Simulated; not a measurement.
A plane-wave DFT run (scalar-relativistic PAW potentials unless the input names others): input and command.

```yaml
crystal:
  lattice:
    - [-3.9980252292, 3.9980252292, 0.0]
    - [-3.9980252292, 0.0, 3.9980252292]
    - [0.0, 3.9980252292, 3.9980252292]
  atoms:
    - { symbol: W, position: [0.0, 0.0, 0.0] }
    - { symbol: W, position: [0.5, 0.0, 0.0] }
    - { symbol: W, position: [0.0, 0.5, 0.0] }
    - { symbol: W, position: [0.0, 0.0, 0.5] }
    - { symbol: W, position: [0.5, 0.5, 0.0] }
    - { symbol: W, position: [0.5, 0.0, 0.5] }
    - { symbol: W, position: [0.0, 0.5, 0.5] }
    - { symbol: W, position: [0.5, 0.5, 0.5] }
basis:
  ecutwfc: "120 eV"
kpoints:
  mp_grid: { grid: [8, 8, 8] }
hamiltonian:
  xc: pbesol
scf:
  occupations: { method: gaussian, width: 0.1 }
  max_iter: 80
output:
  forces: true
  eigenvalues: true
  stress: true
```

```bash
dft run input.yaml --threads 1 --pin off --max-ram 2560MiB --backend cpu --events-out ev --progress --plain --runs-dir out
```

Abridged log:
```
Pseudopotentials: kind: paw
Pseudopotential: W, paw, valence charge 14, recommended cutoff 420 eV (normal)
Functional definition: PBEsol
Crystal: 8 atoms, lattice volume = 127.811 Å³
Basis set: ecut = 120 eV, 387 PW (Γ), exchange–correlation on 48×48×48 points (8 copies of the dense FFT grid, shifted against one another)
Bands: 68, of which v1, the nominal top of the filled ones, is band 56 counted from 1 (55 counted from 0)
Symmetry: 384 space group operations
Space group: Fm-3m (ITA 225), of the structure as read, at distance tolerance 5.0e-5 Å
k-points: 29 of 512
Initial density: superposition of atomic densities (neutral atoms: chi_scale 0, normalization atom), corrected by the library's trained network
Initial wavefunctions: pseudopotential atomic-orbital guess
Functional: x = pbesol(κ = 0.804, μ = 0.12345679), c = pbesol(β = 0.046)
SCF iter   1: F=—  HF=-81744.831609 eV  |F-HF|=—  |Δ(HF+E_count)|=         —  Δρ=3.38e-1  dr2=9.01e1  ethr=1.77e-3  ⟨swp⟩=4.4  Hψ=7052  notcnv=0  defer=2
SCF iter   2: F=—  HF=-81710.235890 eV  |F-HF|=—  |Δ(HF+E_count)|=    3.46e1  Δρ=2.05e-1  dr2=3.36e1  ethr=1.77e-3  ⟨swp⟩=2.1  Hψ=4165  notcnv=0  defer=101
SCF iter   3: F=—  HF=-81689.060009 eV  |F-HF|=—  |Δ(HF+E_count)|=    2.12e1  Δρ=1.23e-2  dr2=9.77e-2  ethr=1.77e-3  ⟨swp⟩=2.8  Hψ=3963  notcnv=0  defer=101
SCF iter   4: F=—  HF=-81689.024473 eV  |F-HF|=—  |Δ(HF+E_count)|=   3.55e-2  Δρ=1.07e-3  dr2=1.01e-3  ethr=8.72e-5  ⟨swp⟩=2.1  Hψ=3023  notcnv=0  defer=99
SCF iter   5: F=—  HF=-81689.024205 eV  |F-HF|=—  |Δ(HF+E_count)|=   2.68e-4  Δρ=3.04e-4  dr2=8.32e-5  ethr=9.02e-7  ⟨swp⟩=2.2  Hψ=2649  notcnv=0  defer=99
SCF iter   6: F=—  HF=-81689.023938 eV  |F-HF|=—  |Δ(HF+E_count)|=   2.66e-4  Δρ=1.99e-5  dr2=3.79e-7  ethr=7.43e-8  ⟨swp⟩=2.0  Hψ=2425  notcnv=0  defer=99
SCF iter   7: F=-81689.023938 eV  HF=-81689.023938 eV  |F-HF|=4.31e-9  |Δ(HF+E_count)|=   1.07e-7  Δρ=3.48e-6  dr2=1.32e-8  ethr=8.93e-11  ⟨swp⟩=9.1  Hψ=6554  notcnv=0
SCF 1 converged in 7 iterations: F = -81689.023938 eV  dr2 = 1.32e-8
SCF converged after 7 iterations
Free energy (F): -81689.023938 eV
Harris-Foulkes:  -81689.023938 eV  (|F-HF|=4.31e-9)
Internal energy: -81688.979266 eV  (E = F + TS)
E sigma→0 (E₀):  -81689.001602 eV
Entropy (-TS):   -0.044673 eV (-5.584 meV/atom)
Fermi energy:    23.305706 eV
--- Forces (eV/Å), atoms counted from 1 ---
  atom   1  W      0.00000000     0.00000000     0.00000000
  atom   2  W      0.00000000     0.00000000     0.00000000
  atom   3  W      0.00000000     0.00000000     0.00000000
  atom   4  W      0.00000000     0.00000000     0.00000000
  atom   5  W      0.00000000     0.00000000     0.00000000
  atom   6  W      0.00000000     0.00000000     0.00000000
  atom   7  W      0.00000000     0.00000000     0.00000000
  atom   8  W      0.00000000     0.00000000     0.00000000
--- Stress (GPa, compression-positive) ---
      -12.217001       0.000000       0.000000
        0.000000     -12.217001       0.000000
        0.000000       0.000000     -12.217001
  P = ⅓ Tr σ = -12.2170 GPa (-122.170 kbar)
```

What should be changed?

The fault is a cutoff far too low (basis.ecutwfc: 420 → "120 eV", the first being the value of the sound run). Setting it back cures it. The log, from which this was withheld above, says: «Warning: basis.ecutwfc = 120 eV is below the records' recommended 420 eV, and the density's cutoff is lower with it unless basis.ecutrho_ratio is high enough to keep the records' density cutoff: compare with a run at a higher cutoff» The run converged all the same, with an energy at zero smearing 44.9 eV/atom above the reference's, pressure -12.22 GPa, largest force 0.000 eV/Å, no gap on the mesh, so convergence alone doesn't show that an input is right. A reference run on usual settings, whose relaxation ended at this geometry, converged, and the end of its own relaxation has pressure -0.15 GPa, largest force 0.000 eV/Å, no gap on the mesh.

It took 1.8 s on 1 thread of Intel(R) Xeon(R) 6975P-C (Granite Rapids), on a shared host, peak memory 0.34 GiB.